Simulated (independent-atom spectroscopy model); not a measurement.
**SnP₂S₆: X-ray fluorescence**

Material: SnP₂S₆, density 2.886 g/cm³ (from a DFT-relaxed cell). Simulated primary fluorescence of a thick homogeneous sample (Sherman equation, xraylib cascade cross sections); no secondary enhancement or detector response. Only a fixed set of main lines is modelled (Kα, Kβ; from Sc Lℓ, Lη, Lα, Lβ1-4,6,15, Lγ1-3; from Gd Mα and Mβ, which are rough), and Siegbahn partners within 80 eV are merged at their weighted mean. Lines under 1 keV or 0.3 % are left out.

Conditions: 40 keV photons, incidence 90°, take-off 30° from the surface.

| energy (keV) | assignment | relative intensity | depth (μm) |
| --- | --- | --- | --- |
| 25.044 | Sn Kα2 | 52.6 | 180 |
| 25.271 | Sn Kα1 | 100.0 | 190 |
| 28.471 | Sn Kβ1,3 | 34.1 | 230 |
| 29.111 | Sn Kβ2 | 6.6 | 230 |

The depth is the 1/e sampling depth of each line in this geometry.

No peak is listed for P, S: its lines are not excited, lie outside the range or fall under the cut.
